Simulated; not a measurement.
## CuCl: 30 steps of 1.5 fs from 800 K

Level of theory: DFT, PBEsol, all-electron LAPW, scalar-relativistic.

Command: `dft run input.yaml --threads 2 --pin off --max-ram 6144MiB --backend cpu --events-out ev --progress --plain --runs-dir out` The run took 16 min on 2 threads of Intel(R) Xeon(R) Platinum 8488C (Sapphire Rapids), with other jobs on the host, peak memory 0.75 GiB.

```yaml
crystal:
  lattice:
    - [3.91, 0.0, 0.0]
    - [-1.955, 3.3861593288, 0.0]
    - [0.0, 0.0, 6.42]
  atoms:
    - { symbol: Cu, position: [0.3333333333, 0.6666666667, 0.0] }
    - { symbol: Cu, position: [0.6666666667, 0.3333333333, 0.5] }
    - { symbol: Cl, position: [0.3333333333, 0.6666666667, 0.385] }
    - { symbol: Cl, position: [0.6666666667, 0.3333333333, 0.885] }
kpoints:
  mp_grid: { grid: [6, 6, 3] }
scf:
  occupations: { method: fermi_dirac, width: 0.08 }
hamiltonian:
  xc: pbesol
  pseudopotentials: { kind: all_electron, lapw: { basis_error: 0.001 } }
output:
  forces: true
  stress: true
md:
  timestep: 1.5
  n_steps: 30
  ensemble: nve
  temperature: 800
  initial_velocities: maxwell_boltzmann
  seed: 556237
```

The cell comes from COD entry 9008865, which wasn't checked; take it as a given geometry.

Each frame lists Cartesian positions (Å) and forces (eV/Å). Free energies count from the first step, -115075.7321 eV.

Step 0 (t = 0.0 fs): E = 0.0 meV, T = 800 K, conserved energy 0.0 meV

```
Cu    0.0000    2.2574    0.0000     0.000   0.000   0.025
Cu    1.9550    1.1287    3.2100     0.000   0.000   0.025
Cl    0.0000    2.2574    2.4717     0.000   0.000  -0.025
Cl    1.9550    1.1287    5.6817     0.000   0.000  -0.025
```

Step 1 (t = 1.5 fs): E = +0.4 meV, T = 799 K, conserved energy 0.0 meV

```
Cu    0.0066    2.2548    0.0025    -0.014   0.007   0.024
Cu    1.9510    1.1268    3.2087     0.006   0.004   0.024
Cl    0.0031    2.2605    2.4625    -0.012  -0.003   0.013
Cl    1.9473    1.1338    5.6888     0.020  -0.009  -0.062
```

Step 2 (t = 3.0 fs):

```
Cu    0.0132    2.2521    0.0050
Cu    1.9470    1.1249    3.2074
Cl    0.0061    2.2636    2.4533
Cl    1.9395    1.1389    5.6958
```

Step 3 (t = 4.5 fs): E = +4.4 meV, T = 789 K, conserved energy 0.0 meV

```
Cu    0.0199    2.2495    0.0075    -0.051   0.028   0.024
Cu    1.9430    1.1230    3.2062     0.013   0.009   0.023
Cl    0.0092    2.2667    2.4441    -0.032  -0.005   0.092
Cl    1.9318    1.1439    5.7028     0.070  -0.033  -0.139
```

Step 4 (t = 6.0 fs): E = +8.0 meV, T = 779 K, conserved energy 0.0 meV

```
Cu    0.0264    2.2469    0.0100    -0.074   0.042   0.024
Cu    1.9390    1.1211    3.2049     0.016   0.011   0.022
Cl    0.0122    2.2698    2.4350    -0.041  -0.005   0.133
Cl    1.9241    1.1489    5.7097     0.100  -0.048  -0.179
```

Step 5 (t = 7.5 fs): E = +12.9 meV, T = 767 K, conserved energy 0.0 meV

```
Cu    0.0330    2.2442    0.0125    -0.102   0.058   0.024
Cu    1.9350    1.1193    3.2037     0.017   0.013   0.021
Cl    0.0152    2.2728    2.4260    -0.050  -0.004   0.175
Cl    1.9165    1.1539    5.7164     0.135  -0.067  -0.220
```

Step 6 (t = 9.0 fs): E = +19.0 meV, T = 751 K, conserved energy 0.0 meV

```
Cu    0.0395    2.2416    0.0150    -0.134   0.077   0.025
Cu    1.9310    1.1174    3.2024     0.017   0.014   0.020
Cl    0.0182    2.2759    2.4171    -0.057  -0.003   0.217
Cl    1.9090    1.1589    5.7231     0.174  -0.088  -0.262
```

Step 7 (t = 10.5 fs): E = +26.3 meV, T = 732 K, conserved energy 0.0 meV

```
Cu    0.0460    2.2391    0.0175    -0.170   0.098   0.026
Cu    1.9270    1.1155    3.2012     0.017   0.015   0.018
Cl    0.0211    2.2790    2.4083    -0.064  -0.001   0.261
Cl    1.9016    1.1638    5.7295     0.217  -0.112  -0.305
```

Step 8 (t = 12.0 fs): E = +34.9 meV, T = 710 K, conserved energy 0.0 meV

```
Cu    0.0525    2.2365    0.0200    -0.211   0.122   0.028
Cu    1.9230    1.1136    3.1999     0.016   0.015   0.017
Cl    0.0240    2.2820    2.3997    -0.071   0.001   0.305
Cl    1.8943    1.1687    5.7358     0.265  -0.139  -0.349
```

Step 9 (t = 13.5 fs): E = +44.7 meV, T = 685 K, conserved energy 0.0 meV

```
Cu    0.0588    2.2340    0.0226    -0.256   0.149   0.030
Cu    1.9190    1.1118    3.1987     0.014   0.015   0.015
Cl    0.0269    2.2851    2.3912    -0.077   0.004   0.350
Cl    1.8872    1.1734    5.7419     0.318  -0.168  -0.395
```

Step 10 (t = 15.0 fs): E = +56.0 meV, T = 656 K, conserved energy 0.0 meV

```
Cu    0.0651    2.2316    0.0251    -0.305   0.178   0.032
Cu    1.9150    1.1099    3.1975     0.012   0.015   0.014
Cl    0.0297    2.2882    2.3830    -0.082   0.008   0.395
Cl    1.8803    1.1781    5.7478     0.375  -0.201  -0.441
```

Step 11 (t = 16.5 fs): E = +68.3 meV, T = 624 K, conserved energy 0.0 meV

```
Cu    0.0713    2.2292    0.0277    -0.358   0.210   0.035
Cu    1.9111    1.1080    3.1963     0.010   0.015   0.013
Cl    0.0325    2.2913    2.3750    -0.087   0.011   0.440
Cl    1.8736    1.1826    5.7533     0.435  -0.236  -0.488
```

Step 12 (t = 18.0 fs): E = +81.7 meV, T = 590 K, conserved energy 0.0 meV

```
Cu    0.0773    2.2269    0.0303    -0.415   0.243   0.039
Cu    1.9071    1.1062    3.1951     0.007   0.015   0.012
Cl    0.0352    2.2943    2.3673    -0.092   0.015   0.485
Cl    1.8671    1.1870    5.7586     0.500  -0.273  -0.536
```

Step 13 (t = 19.5 fs): E = +96.1 meV, T = 553 K, conserved energy 0.0 meV

```
Cu    0.0832    2.2246    0.0329    -0.475   0.279   0.043
Cu    1.9031    1.1043    3.1939     0.004   0.014   0.011
Cl    0.0378    2.2974    2.3599    -0.096   0.019   0.530
Cl    1.8610    1.1912    5.7635     0.567  -0.313  -0.584
```

Step 14 (t = 21.0 fs): E = +111.3 meV, T = 513 K, conserved energy 0.0 meV

```
Cu    0.0889    2.2225    0.0355    -0.537   0.316   0.047
Cu    1.8992    1.1025    3.1927     0.000   0.014   0.011
Cl    0.0404    2.3005    2.3528    -0.100   0.024   0.574
Cl    1.8552    1.1952    5.7681     0.637  -0.353  -0.633
```

Step 15 (t = 22.5 fs): E = +127.1 meV, T = 473 K, conserved energy 0.0 meV

```
Cu    0.0945    2.2205    0.0381    -0.600   0.353   0.052
Cu    1.8952    1.1007    3.1915    -0.003   0.014   0.011
Cl    0.0429    2.3037    2.3460    -0.104   0.028   0.618
Cl    1.8498    1.1990    5.7723     0.707  -0.395  -0.681
```

Step 16 (t = 24.0 fs): E = +143.1 meV, T = 432 K, conserved energy 0.0 meV

```
Cu    0.0998    2.2186    0.0408    -0.663   0.391   0.056
Cu    1.8913    1.0988    3.1903    -0.007   0.013   0.011
Cl    0.0454    2.3068    2.3397    -0.107   0.032   0.660
Cl    1.8449    1.2026    5.7761     0.777  -0.436  -0.728
```

Step 17 (t = 25.5 fs): E = +159.1 meV, T = 391 K, conserved energy +0.1 meV

```
Cu    0.1050    2.2168    0.0434    -0.725   0.428   0.060
Cu    1.8873    1.0970    3.1891    -0.011   0.013   0.013
Cl    0.0478    2.3100    2.3337    -0.110   0.036   0.701
Cl    1.8404    1.2059    5.7794     0.846  -0.477  -0.774
```

Step 18 (t = 27.0 fs): E = +174.7 meV, T = 350 K, conserved energy +0.1 meV

```
Cu    0.1098    2.2152    0.0461    -0.785   0.463   0.064
Cu    1.8833    1.0952    3.1879    -0.015   0.013   0.014
Cl    0.0501    2.3131    2.3282    -0.112   0.039   0.739
Cl    1.8365    1.2089    5.7823     0.912  -0.516  -0.817
```

Step 19 (t = 28.5 fs): E = +189.5 meV, T = 312 K, conserved energy +0.1 meV

```
Cu    0.1145    2.2137    0.0488    -0.840   0.496   0.066
Cu    1.8793    1.0934    3.1867    -0.019   0.014   0.016
Cl    0.0524    2.3163    2.3231    -0.114   0.042   0.775
Cl    1.8331    1.2116    5.7846     0.973  -0.552  -0.858
```

Step 20 (t = 30.0 fs): E = +203.2 meV, T = 277 K, conserved energy +0.1 meV

```
Cu    0.1188    2.2124    0.0515    -0.890   0.526   0.067
Cu    1.8754    1.0916    3.1855    -0.022   0.014   0.019
Cl    0.0546    2.3196    2.3185    -0.116   0.045   0.809
Cl    1.8303    1.2140    5.7865     1.028  -0.585  -0.895
```

Step 21 (t = 31.5 fs): E = +215.4 meV, T = 246 K, conserved energy +0.1 meV

```
Cu    0.1228    2.2113    0.0543    -0.932   0.551   0.066
Cu    1.8714    1.0897    3.1843    -0.026   0.015   0.023
Cl    0.0567    2.3228    2.3144    -0.117   0.047   0.839
Cl    1.8281    1.2160    5.7877     1.075  -0.613  -0.927
```

Step 22 (t = 33.0 fs): E = +225.7 meV, T = 219 K, conserved energy +0.2 meV

```
Cu    0.1265    2.2103    0.0570    -0.966   0.572   0.063
Cu    1.8674    1.0879    3.1832    -0.030   0.017   0.027
Cl    0.0588    2.3261    2.3108    -0.117   0.048   0.865
Cl    1.8266    1.2176    5.7885     1.113  -0.636  -0.955
```

Step 23 (t = 34.5 fs): E = +233.8 meV, T = 198 K, conserved energy +0.2 meV

```
Cu    0.1299    2.2096    0.0598    -0.991   0.587   0.058
Cu    1.8634    1.0861    3.1820    -0.033   0.019   0.032
Cl    0.0607    2.3294    2.3077    -0.117   0.048   0.887
Cl    1.8257    1.2188    5.7886     1.141  -0.653  -0.977
```

Step 24 (t = 36.0 fs): E = +239.5 meV, T = 184 K, conserved energy +0.2 meV

```
Cu    0.1329    2.2091    0.0626    -1.005   0.595   0.050
Cu    1.8594    1.0843    3.1809    -0.036   0.021   0.037
Cl    0.0627    2.3328    2.3052    -0.116   0.047   0.905
Cl    1.8256    1.2197    5.7881     1.158  -0.663  -0.992
```

Step 25 (t = 37.5 fs): E = +242.6 meV, T = 176 K, conserved energy +0.2 meV

```
Cu    0.1356    2.2087    0.0655    -1.009   0.598   0.039
Cu    1.8553    1.0826    3.1797    -0.039   0.024   0.043
Cl    0.0645    2.3361    2.3032    -0.114   0.045   0.918
Cl    1.8262    1.2201    5.7870     1.163  -0.667  -1.001
```

Step 26 (t = 39.0 fs): E = +243.1 meV, T = 174 K, conserved energy +0.2 meV

```
Cu    0.1379    2.2086    0.0683    -1.001   0.594   0.026
Cu    1.8513    1.0808    3.1786    -0.042   0.028   0.050
Cl    0.0663    2.3395    2.3018    -0.112   0.041   0.927
Cl    1.8274    1.2201    5.7854     1.156  -0.663  -1.003
```

Step 27 (t = 40.5 fs): E = +240.9 meV, T = 180 K, conserved energy +0.2 meV

```
Cu    0.1399    2.2087    0.0712    -0.983   0.584   0.010
Cu    1.8472    1.0790    3.1775    -0.045   0.033   0.058
Cl    0.0680    2.3430    2.3010    -0.109   0.036   0.930
Cl    1.8294    1.2197    5.7831     1.137  -0.652  -0.998
```

Step 28 (t = 42.0 fs): E = +236.2 meV, T = 192 K, conserved energy +0.2 meV

```
Cu    0.1416    2.2089    0.0740    -0.955   0.567  -0.008
Cu    1.8431    1.0773    3.1764    -0.047   0.038   0.067
Cl    0.0696    2.3464    2.3007    -0.105   0.030   0.928
Cl    1.8321    1.2189    5.7801     1.107  -0.635  -0.986
```

Step 29 (t = 43.5 fs): E = +229.1 meV, T = 210 K, conserved energy +0.2 meV

```
Cu    0.1429    2.2094    0.0769    -0.917   0.546  -0.028
Cu    1.8391    1.0755    3.1754    -0.049   0.044   0.076
Cl    0.0712    2.3499    2.3010    -0.101   0.022   0.920
Cl    1.8355    1.2178    5.7766     1.067  -0.612  -0.968
```

Step 30 (t = 45.0 fs): E = +220.0 meV, T = 234 K, conserved energy +0.1 meV

```
Cu    0.1439    2.2101    0.0797    -0.871   0.519  -0.049
Cu    1.8349    1.0738    3.1744    -0.051   0.051   0.086
Cl    0.0727    2.3534    2.3019    -0.096   0.013   0.907
Cl    1.8395    1.2162    5.7725     1.018  -0.583  -0.944
```

Question: Give the energy and forces of step 2.

Answer: E = +1.8 meV, T = 795 K, conserved energy 0.0 meV
```
Cu    0.0132    2.2521    0.0050    -0.030   0.017   0.024
Cu    1.9470    1.1249    3.2074     0.010   0.007   0.024
Cl    0.0061    2.2636    2.4533    -0.023  -0.004   0.052
Cl    1.9395    1.1389    5.6958     0.043  -0.019  -0.100
```

Question: What is the mean temperature over the last 16 frames?

Answer: 265 K; so short a run of so small a cell isn't equilibrated.
